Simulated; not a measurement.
Runs of the program on LuAs. Symmetry: Fm-3m, No. 225, cubic system. The conventional cell has a = 5.676 Å, b = 5.676 Å, c = 5.676 Å, α = 90.00°, β = 90.00°, γ = 90.00°. Around Lu (site symmetry m-3m) lie 6 As at 2.84 Å. As (site symmetry m-3m) is surrounded by 6 Lu at 2.84 Å. The cell is a database's computed one.

```csv
task,level,cell,k mesh,q mesh,points for each segment of the path,atoms under strain,mesh quality,gap on the mesh (eV),pressure (GPa)
phonons,PBEsol,as given,6 × 6 × 6,2 × 2 × 2,8,-,not flagged,none,-
elastic constants,PBE,as given,6 × 6 × 6,-,-,relaxed,not flagged,none,(a)
phonons,PBE,as given,6 × 6 × 6,2 × 2 × 2,8,-,not flagged,none,-
relaxation of cell and atoms,HSE06,relaxed,4 × 4 × 4,-,-,-,coarse,none,0.0
elastic constants,PBEsol,as given,6 × 6 × 6,-,-,relaxed,not flagged,none,-2.7
band structure,HSE06,as given,4 × 4 × 4,-,4,-,coarse,none,0.9
```

Alike in all rows: potentials or basis built-in PAW; no spin polarisation; cutoff (eV) 420; smearing fermi-dirac 0.05 eV.

Problem. Estimate the missing entries.

Solution. (a) 1.0.

Caveats: some runs use coarse meshes; the PAW data sets come from PBE, with cores solved anew for the run's functional, which leaves a small shift of forces and pressure (some runs); elastic constants of metals need much finer meshes, so these are rough (some runs); the plane-wave basis is chosen anew once the cell has moved, so the energies of steps on either side of that aren't comparable (some runs); spin-orbit coupling is left out, which moves the levels of the heavy elements (some runs); the thresholds are loose for stress (some runs).

A k mesh can miss the band edges, and the runs leave out spin-orbit coupling on As, Lu.

A gap of «none» marks a metal or a gap under the smearing width.

Wall time of the runs: PBEsol elastic-constant run (2 atoms), 5.6 s; PBE elastic-constant run (2 atoms), 6.2 s; PBEsol phonon run, 21 s; PBE phonon run, 22 s; HSE06 cell relaxation (2 atoms), 45 s; HSE06 band structure (2 atoms), 2.2 min. They ran on 2 threads of Arm Neoverse V1 or Intel Xeon Platinum 8488C (Sapphire Rapids). Launch command: `dft run input.yaml --threads 2 --pin off --max-ram 5632MiB --backend cpu --events-out ev --progress --plain --runs-dir out`. Each time covers all that its run computed. The hosts were shared with other jobs. The program was a development build.
